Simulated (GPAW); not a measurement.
# GaP (F-43m) in GPAW: a series of runs

One crystal, GaP, is run at these levels: revTPSS+D3, vdW-DF-cx, LDA, PBEsol+D4; tasks: equation of state, band structure.

Program: GPAW 26.7.0. These are calculated values, not measurements. Logs are shortened: lines on timing, memory, paths and dates and some standing lists are left out, and cuts for length are marked. The log counts tension as positive stress, the text compression.

**The experiment to reproduce.**

From “Phosphorous dimerization in GaP at high pressure”, 2017, arxiv:1709.06667, for a bulk crystal of GaP: bulk modulus 87.5 ± 0.6 GPa.

“Stacking defects in GaP nanowires: Electronic structure and optical properties”, 2018, arxiv:1810.01194 quotes, for a bulk crystal of GaP at 10 K: band gap 2.34 eV (indirect).

How close the calculation comes is told below.

**1. The crystal as given**

It takes space group F-43m (No. 216, cubic). The conventional cell has a = 5.451 Å, b = 5.451 Å, c = 5.451 Å, α = 90.00°, β = 90.00°, γ = 90.00°. Ga (site symmetry -43m) has 4 P at 2.36 Å as nearest neighbours. P (site symmetry -43m) is surrounded by 4 Ga at 2.36 Å.

**2. Equation of state, revTPSS+D3**

run.py

```python
from ase.calculators.mixing import SumCalculator
from ase.eos import EquationOfState
from ase.io import Trajectory, read
from ase.units import GPa
from dftd3.ase import DFTD3
from gpaw import GPAW, PW

atoms = read('GaP.xyz')

traj = Trajectory('eos.traj', 'w')
volumes, energies = [], []
for x in [0.94, 0.96, 0.98, 1.0, 1.02, 1.04, 1.06]:
    a = atoms.copy()
    a.set_cell(atoms.cell * x**(1 / 3), scale_atoms=True)
    calc = GPAW(mode=PW(600),
                xc='MGGA_X_REVTPSS+MGGA_C_REVTPSS',
                kpts={'size': (8, 8, 8), 'gamma': True},
                occupations={'name': 'fermi-dirac', 'width': 0.05},
                nbands=11,
                convergence={'density': 1e-05, 'energy': 1e-05},
                eigensolver='davidson',
                maxiter=150,
                txt=f'eos-{x:.2f}.txt')
    a.calc = SumCalculator([calc, DFTD3(method='revtpss', damping='d3zero')])
    energies.append(a.get_potential_energy())
    volumes.append(a.get_volume())
    p = -a.get_stress()[:3].mean() / GPa
    calc.write(f'eos-{x:.2f}.gpw')
    traj.write(a)
    print(f'{x:.2f} {volumes[-1]:10.4f} A^3 {energies[-1]:14.6f} eV {p:9.3f} GPa', flush=True)

v0, e0, B = EquationOfState(volumes, energies, eos='birchmurnaghan').fit()
print(f'V0 = {v0:.4f} A^3, E0 = {e0:.6f} eV, B0 = {B / GPa:.2f} GPa')
```

GaP.xyz

```xyz
2
Lattice="0.0000000000 2.7252500000 2.7252500000 2.7252500000 0.0000000000 2.7252500000 2.7252500000 2.7252500000 0.0000000000" Properties=species:S:1:pos:R:3 pbc="T T T"
Ga     0.0000000000      0.0000000000      0.0000000000
P      4.0878750000      4.0878750000      4.0878750000
```

Potentials or basis: GPAW PAW data sets (gpaw-data 1.2.1), pw.

The run is started by

```sh
OMP_NUM_THREADS=1 python run.py
```

Standard output:

```text
__  _  _
 | _ |_)|_||  |
 |__||  | ||/\| - 26.7.0

Input parameters:
  mode=PW(ecut=600.0),
  convergence={'density': 1e-05, 'energy': 1e-05},
  eigensolver=Davidson(niter=2),
  kpts=MonkhorstPack(size=(8, 8, 8), gamma=True),
  maxiter=150,
  nbands=11,
  occupations=Occupations(name='fermi-dirac', width=0.05),
  xc=XC(name='MGGA_X_REVTPSS+MGGA_C_REVTPSS')

Diagonalizing LCAO Hamiltonian
Converting LCAO to pw mode

                    P

       Ga

Atoms  # Å, Bohr magnetons
|   | symbol |        x |        y |        z |    initial magnetic moments |
|---|--------|----------|----------|----------|-----------------------------|
| 0 |     Ga | 0.000000 | 0.000000 | 0.000000 | ( 0.0000,  0.0000,  0.0000) |
| 1 |      P | 4.004426 | 4.004426 | 4.004426 | ( 0.0000,  0.0000,  0.0000) |

Unit cell  # Å
| periodic |        x |        y |        z |  lengths |    angles |
|----------|----------|----------|----------|----------|-----------|
|      yes | 0.000000 | 2.669617 | 2.669617 | 3.775409 | 60.000000 |
|      yes | 2.669617 | 0.000000 | 2.669617 | 3.775409 | 60.000000 |
|      yes | 2.669617 | 2.669617 | 0.000000 | 3.775409 | 60.000000 |

Number of symmetries: 24
Symmetry operations  # r_c * U_cc + t_c -> r_c
|    | kind |            matrix            |
|----|------|------------------------------|
|  0 |  E   |  1, 0, 0,  0, 1, 0,  0, 0, 1 |
|  1 |  σ   |  1, 0, 0,  0, 0, 1,  0, 1, 0 |
|  2 |  σ   |  1, 0,-1,  0, 1,-1,  0, 0,-1 |
|  3 |  C3  |  1, 0,-1,  0, 0,-1,  0, 1,-1 |
|  4 |  C3  |  1,-1, 0,  0,-1, 1,  0,-1, 0 |
|  5 |  σ   |  1,-1, 0,  0,-1, 0,  0,-1, 1 |
|  6 |  σ   |  0, 1, 0,  1, 0, 0,  0, 0, 1 |
|  7 |  C3  |  0, 1, 0,  0, 0, 1,  1, 0, 0 |
|  8 |  C2  |  0, 1,-1,  1, 0,-1,  0, 0,-1 |
|  9 |  S4  |  0, 1,-1,  0, 0,-1,  1, 0,-1 |
| 10 |  C3  |  0, 0, 1,  1, 0, 0,  0, 1, 0 |
| 11 |  σ   |  0, 0, 1,  0, 1, 0,  1, 0, 0 |
| 12 |  S4  |  0, 0,-1,  1, 0,-1,  0, 1,-1 |
| 13 |  C3  |  0, 0,-1,  0, 1,-1,  1, 0,-1 |
| 14 |  S4  |  0,-1, 1,  1,-1, 0,  0,-1, 0 |
| 15 |  C2  |  0,-1, 1,  0,-1, 0,  1,-1, 0 |
| 16 |  C3  |  0,-1, 0,  1,-1, 0,  0,-1, 1 |
| 17 |  S4  |  0,-1, 0,  0,-1, 1,  1,-1, 0 |
| 18 |  S4  | -1, 1, 0, -1, 0, 1, -1, 0, 0 |
| 19 |  C3  | -1, 1, 0, -1, 0, 0, -1, 0, 1 |
| 20 |  C3  | -1, 0, 1, -1, 1, 0, -1, 0, 0 |
| 21 |  S4  | -1, 0, 1, -1, 0, 0, -1, 1, 0 |
| 22 |  σ   | -1, 0, 0, -1, 1, 0, -1, 0, 1 |
| 23 |  C2  | -1, 0, 0, -1, 0, 1, -1, 1, 0 |

BZ-sampling:
  Number of BZ points: 512
  Number of IBZ points: 29

  Monkhorst-Pack size: [8, 8, 8]
  Monkhorst-Pack shift: [0.0625, 0.0625, 0.0625]

K-points  # in reciprocal-cell coordinates
|     |                                coordinates |     weight |
|-----|--------------------------------------------|------------|
|   0 | (  0.00000000,   0.00000000,   0.00000000) | 0.00195312 |
|   1 | (  0.12500000,   0.12500000,   0.00000000) | 0.01171875 |
|   2 | (  0.12500000,   0.12500000,   0.12500000) | 0.01562500 |
|   3 | (  0.25000000,   0.12500000,   0.12500000) | 0.02343750 |
|   4 | (  0.25000000,   0.25000000,   0.00000000) | 0.01171875 |
|   5 | (  0.25000000,   0.25000000,   0.12500000) | 0.04687500 |
|   6 | (  0.25000000,   0.25000000,   0.25000000) | 0.01562500 |
|   7 | (  0.37500000,   0.25000000,  -0.37500000) | 0.04687500 |
|   8 | (  0.37500000,   0.25000000,   0.12500000) | 0.04687500 |
|   9 | (  0.37500000,   0.25000000,   0.25000000) | 0.04687500 |
| ... |                                            |            |
|  28 | (  0.50000000,   0.50000000,   0.50000000) | 0.00781250 |

Plane wave coefficients: 1287
Cutoff: 600.0 eV

Spin-components: 1 (collinear spins)
Bands:           11
Projectors:      10
Spin-degeneracy: 2
Datatype:        complex128

Parallelization:
  kpt:    1
  domain: 1
  band:   1

Density:
  Valence electrons: 8.0
  Components: 1
  Grid points: [24 24 24]
  Charge: 0.0  # |e|

Potential:
  Grid points: [24 24 24]

species:
  Ga:
    name:    Gallium
    Z:       31.0
    valence: 3
    core:    28
    charge:  0.0  # [|e|]
    compensation charges:
      type: gauss
      rc: 0.37  # [Å]
      lmax: 2
    cutoffs:
      filter: 2.06  # [Å]
      core: 4.17  # [Å]
    projectors
    | kind |    occ | energy [eV] | rcut [Å] |
    |------|--------|-------------|----------|
    |   4s |  2.000 |      -8.945 |    1.164 |
    |   4p |  1.000 |      -2.580 |    1.164 |
    |    s |        |      18.266 |    1.164 |
    |    p |        |      24.631 |    1.164 |
    |    d |        |       0.000 |    1.164 |

    Using partial waves for Ga as LCAO basis

  P:
    name:    Phosphorus
    Z:       15.0
    valence: 5
    core:    10
    charge:  0.0  # [|e|]
    compensation charges:
      type: gauss
      rc: 0.30  # [Å]
      lmax: 2
    cutoffs:
      filter: 1.69  # [Å]
      core: 1.81  # [Å]
    projectors
    | kind |    occ | energy [eV] | rcut [Å] |
    |------|--------|-------------|----------|
    |   3s |  2.000 |     -13.968 |    0.953 |
    |   3p |  3.000 |      -5.506 |    0.953 |
    |    s |        |      13.244 |    0.953 |
    |    p |        |      21.705 |    0.953 |
    |    d |        |       0.000 |    0.953 |

    Using partial waves for P as LCAO basis

Reference energy: -62187.585188  # eV

eigensolver:
  Davidson
  Converge bands: occupied
  niter=2

density mixing:
  MSR1-Mixer
  Pratt-step length: 0.05
  Maximum mixing coefficient: 0.75
  Old densities: 10
  SVD Regularization: 0.005
  Good broyden scale: 1.0
  Trust region scale: 1.0
  Backstep threshold: 4.0
  History deletion threshold: 6.0
  Fourier metric: weight=20.0, sigma=0.015

occupation numbers:
  Fermi-Dirac:
    width: 0.0500  # eV

poisson solver:
  ecut: 4800.0  # eV

xc functional:
  name: MGGA_X_REVTPSS+MGGA_C_REVTPSS with 2 nearest neighbor stencil

convergence criteria:
- Maximum integral of absolute [dens]ity change: 1e-05 electrons / valence electron
- Maximum [total energy] change in last 3 cyles: 1e-05 eV / valence electron
- Maximum integral of absolute [eigenst]ate change: 4e-08 eV^2 / valence electron
maximum number of iterations: 150

SCF iterations
|iter     | |      energy | eigst |  dens |
|---------|-|-------------|-------|-------|
|iter:   1| |   57.856544 | +2.74 |       |
|iter:   2| |   -3.445335 | +0.19 | -0.78 |
|iter:   3| |   -3.540361 | -1.70 | -0.81 |
|iter:   4| |   -3.485674 | -2.82 | -0.84 |
|iter:   5| |   -3.518494 | -1.27 | -0.88 |
|iter:   6| |   -3.943583 | -1.67 | -1.12 |
|iter:   7| |   -4.049027 | -2.58 | -0.79 |
|iter:   8| |   -3.702933 | -2.36 | -0.73 |
|iter:   9| |   -3.537215 | -2.36 | -0.86 |
|iter:  10| |   -3.505495 | -3.00 | -1.02 |
|iter:  11| |   -3.462230 | -2.95 | -1.10 |
|iter:  12| |   -3.402802 | -2.24 | -1.22 |
|iter:  13| |   -3.405652 | -3.03 | -1.91 |
|iter:  14| |   -3.405905 | -4.27 | -2.93 |
|iter:  15| |   -3.405914 | -5.41 | -3.49 |
|iter:  16| |   -3.405915c| -6.42 | -3.90 |
|iter:  17| |   -3.405915c| -7.55c| -4.64 |
|iter:  18| |   -3.405915c| -8.59c| -5.13c|

Converged in 18 steps
Energy contributions relative to reference atoms: (reference = -62187.585188)

Energy contributions:
  Kinetic:          27.239536
  Coulomb:         -23.206025
  Zero:             -0.006448
  External:          0.000000
  Xc:               -7.432978
  Entropy:          -0.000000
  Spinorbit:         0.000000
  ----------------------------
  Free energy:      -3.405915
  Extrapolated:     -3.405915

dipole moment: (-10.429463, -10.429463, -10.429463)  # |e|*Ang

Fermi level: 6.282
Eigenvalues  # (at kpt = [0.000, 0.000, 0.000])
| band index |      eig [eV] | occ [0-2] |
|------------|---------------|-----------|
|          0 |        -7.604 |     2.000 |
|          1 |         5.574 |     2.000 |
|          2 |         5.574 |     2.000 |
|          3 |         5.574 |     2.000 |
|          4 |         8.119 |     0.000 |
|          5 |         9.596 |     0.000 |
|          6 |         9.596 |     0.000 |
|          7 |         9.596 |     0.000 |
|          8 |        14.673 |     0.000 |
|          9 |        15.507 |     0.000 |
|         10 |        15.507 |     0.000 |

Gap: 1.427 eV
Transition (v -> c):
  (s=0, k=0, n=3, [0.00, 0.00, 0.00]) -> (s=0, k=24, n=4, [0.50, 0.50, 0.00])
Direct/indirect transitions are different
Direct gap: 2.544 eV
Transition at: (s=0, k=0, n=3, [0.00, 0.00, 0.00])

Stress tensor  # eV/Ang^3
|         x |         y |         z |
|-----------|-----------|-----------|
| -0.060339 | -0.000000 | -0.000000 |
| -0.000000 | -0.060339 |  0.000000 |
| -0.000000 |  0.000000 | -0.060339 |

# Writing to eos-0.94.gpw (mode='')
```

eos-0.98.txt:

```text
SCF iterations
|iter     | |      energy | eigst |  dens |
|---------|-|-------------|-------|-------|
|iter:   1| |   55.658129 | +2.75 |       |
|iter:   2| |   -3.487034 | +0.16 | -0.77 |
|iter:   3| |   -3.617082 | -1.72 | -0.81 |
|iter:   4| |   -3.563490 | -2.84 | -0.84 |
|iter:   5| |   -3.550639 | -1.34 | -0.88 |
[... 49 lines left out ...]
  (s=0, k=0, n=3, [0.00, 0.00, 0.00]) -> (s=0, k=24, n=4, [0.50, 0.50, 0.00])
Direct/indirect transitions are different
Direct gap: 2.200 eV
Transition at: (s=0, k=0, n=3, [0.00, 0.00, 0.00])

Stress tensor  # eV/Ang^3
|         x |         y |         z |
|-----------|-----------|-----------|
| -0.030405 |  0.000000 |  0.000000 |
|  0.000000 | -0.030405 | -0.000000 |
|  0.000000 | -0.000000 | -0.030405 |

# Writing to eos-0.98.gpw (mode='')
```

Run time: 4.6 min. Hardware: 1 thread of Arm Neoverse V2, shared host; peak memory 0.63 GiB.

Results:

- Equilibrium volume: 20.33 Å³/atom (rough: see the caveat)
- Bulk modulus: 89 GPa (rough)

Energy against volume, from the lowest point:
```csv
volume (Å³/atom),energy (meV/atom)
19.026,26.43
19.431,12.06
19.836,3.45
20.240,0.00
20.645,1.18
21.050,6.48
21.455,15.49
```

Caveat: the data sets keep Ga 3d, Li 1s and Be 1s frozen, and some such compounds lay over 1.5 % in volume off other programs; the PAW data sets were made with another functional, which shifts forces and pressure a little.

**3. Equation of state, vdW-DF-cx**

run.py

```python
from ase.eos import EquationOfState
from ase.io import Trajectory
from ase.spacegroup import crystal
from ase.units import GPa
from gpaw import GPAW, PW

# Ga 4a
# P 4c
atoms = crystal(['Ga', 'P'],
                basis=[[0.0, 0.0, 0.0],
                       [0.25, 0.25, 0.25]],
                spacegroup=216, setting=1,  # F-43m
                cellpar=[5.4505, 5.4505, 5.4505, 90.0, 90.0, 90.0],
                primitive_cell=True)

traj = Trajectory('eos.traj', 'w')
volumes, energies = [], []
for x in [0.94, 0.96, 0.98, 1.0, 1.02, 1.04, 1.06]:
    a = atoms.copy()
    a.set_cell(atoms.cell * x**(1 / 3), scale_atoms=True)
    calc = GPAW(mode=PW(600),
                xc={'name': 'vdW-DF-cx', 'backend': 'libvdwxc'},
                kpts={'size': (8, 8, 8), 'gamma': True},
                occupations={'name': 'fermi-dirac', 'width': 0.05},
                nbands=11,
                convergence={'density': 1e-05, 'energy': 1e-05},
                maxiter=150,
                txt=f'eos-{x:.2f}.txt')
    a.calc = calc
    energies.append(a.get_potential_energy(force_consistent=True))
    volumes.append(a.get_volume())
    calc.write(f'eos-{x:.2f}.gpw')
    traj.write(a)
    print(f'{x:.2f} {volumes[-1]:10.4f} A^3 {energies[-1]:14.6f} eV', flush=True)

v0, e0, B = EquationOfState(volumes, energies, eos='birchmurnaghan').fit()
print(f'V0 = {v0:.4f} A^3, E0 = {e0:.6f} eV, B0 = {B / GPa:.2f} GPa')
```

Potentials or basis: GPAW PAW data sets (gpaw-data 1.2.1), pw.

The run is started by

```sh
OMP_NUM_THREADS=1 python run.py
```

Wall time 54 s (1 thread of Arm Neoverse V2, shared host); peak memory 0.32 GiB.

The run converged. Its results:

```yaml
Equilibrium_volume: 20.91 Å³/atom
Bulk_modulus: 85 GPa
Pressure_derivative_of_the_bulk_modulus: 4.2
```

Energy against volume, from the lowest point:
| volume (Å³/atom) | energy (meV/atom) |
| --- | --- |
| 19.026 | 52.87 |
| 19.431 | 31.35 |
| 19.836 | 15.85 |
| 20.240 | 5.77 |
| 20.645 | 0.66 |
| 21.050 | 0.00 |
| 21.455 | 3.33 |

Caveat: the data sets keep Ga 3d, Li 1s and Be 1s frozen, and some such compounds lay over 1.5 % in volume off other programs; the PAW data sets were made with another functional, which shifts forces and pressure a little.

**4. Band structure, LDA, spin-orbit coupling, no magnetisation**

run.py

```python
import numpy as np
from ase.dft.bandgap import bandgap
from ase.io import read, write
from ase.units import GPa
from gpaw import GPAW, PW
from gpaw.spinorbit import soc_eigenstates

atoms = read('GaP.cif')

calc = GPAW(mode=PW(600),
            xc='LDA',
            kpts={'size': (8, 8, 8), 'gamma': True},
            occupations={'name': 'fermi-dirac', 'width': 0.05},
            nbands=11,
            convergence={'density': 1e-05, 'energy': 1e-05},
            maxiter=150,
            txt='gpaw.txt')
atoms.calc = calc
energy = atoms.get_potential_energy()
forces = atoms.get_forces()
stress = atoms.get_stress()
calc.write('gs.gpw')
write('result.traj', atoms)
print(f'Energy: {energy:.6f} eV')
print('Forces (eV/A):')
print(forces.round(4))
print('Stress (GPa):', (stress / GPa).round(3))
print('Fermi level:', round(calc.get_fermi_level(), 4), 'eV')
print(f'Gap: {bandgap(calc)[0]:.4f} eV, direct: {bandgap(calc, direct=True)[0]:.4f} eV')

path = atoms.cell.bandpath('GXWKGLUWLK,UX', npoints=100, eps=1e-4)
bs_calc = calc.fixed_density(kpts=path, symmetry='off', nbands=21,
                             convergence={'bands': 'CBM+6.0', 'eigenstates': 1e-6}, txt='bands.txt')
bs = bs_calc.band_structure()
bs.write('bs.json')
print(f'Gap on the path: {bandgap(bs_calc)[0]:.4f} eV')

soc = soc_eigenstates(bs_calc, theta=90, phi=0)
np.savetxt('soc_bands.dat', soc.eigenvalues(), fmt='%.4f')
mesh = soc_eigenstates('gs.gpw', theta=90, phi=0)
np.savetxt('soc_mesh.dat', mesh.eigenvalues(), fmt='%.4f')
print('Fermi level with spin-orbit coupling:', round(mesh.fermi_level, 4), 'eV')
```

GaP.cif

```cif
data_GaP
_cell_length_a 3.85408551
_cell_length_b 3.85408551
_cell_length_c 3.85408551
_cell_angle_alpha 60.00000000
_cell_angle_beta 60.00000000
_cell_angle_gamma 60.00000000
_space_group_name_H-M_alt 'P1'
_space_group_name_Hall 'P 1'
_space_group_IT_number 1
loop_
_space_group_symop_operation_xyz
'x,y,z'
loop_
_atom_site_label
_atom_site_type_symbol
_atom_site_symmetry_multiplicity
_atom_site_Wyckoff_symbol
_atom_site_fract_x
_atom_site_fract_y
_atom_site_fract_z
_atom_site_occupancy
Ga1 Ga 1 a 0.0000000000 0.0000000000 0.0000000000 1
P1 P 1 a 0.7500000000 0.7500000000 0.7500000000 1
```

Potentials or basis: the program's PAW data sets (release 1.2.1) made for this functional, pw.

The run is started by

```sh
OMP_NUM_THREADS=1 python run.py
```

It took 26 s on 1 thread of Arm Neoverse V2, shared host; peak memory 0.26 GiB.

Results (log left out):

```yaml
Free_energy: -10.3619 eV
Pressure: -0.8 GPa
Band_gap_on_the_k_mesh: 1.48 eV, indirect (least direct gap 1.66 eV)
Band_gap_along_the_path: 1.43 eV, indirect (least direct gap 1.66 eV)
```

Levels at the corners of the path, in eV from the valence-band top:
```tsv
point	band 6	band 7	band 8	band 9	band 10	band 11
Γ	0.00	0.00	0.00	1.66	1.66	3.68
X	-2.74	-2.71	-2.71	1.48	1.48	1.68
W	-3.65	-3.51	-3.46	4.59	4.60	4.78
K	-4.01	-2.30	-2.29	2.04	2.04	4.70
Γ	0.00	0.00	0.00	1.66	1.66	3.68
L	-1.19	-1.11	-1.11	1.52	1.52	4.60
U	-4.01	-2.30	-2.29	2.04	2.04	4.70
W	-3.65	-3.51	-3.46	4.59	4.60	4.78
L	-1.19	-1.11	-1.11	1.52	1.52	4.60
K	-4.01	-2.30	-2.29	2.04	2.04	4.70
U	-4.01	-2.30	-2.29	2.04	2.04	4.70
X	-2.74	-2.71	-2.71	1.48	1.48	1.68
```

Caveat: the data sets keep Ga 3d, Li 1s and Be 1s frozen, and some such compounds lay over 1.5 % in volume off other programs; spin-orbit coupling was added after a scalar SCF, so levels and gaps hold it while energy, forces, pressure and moments don't; this program's spin-orbit splittings come out too wide for heavy elements.

[end of part 1 of 2]
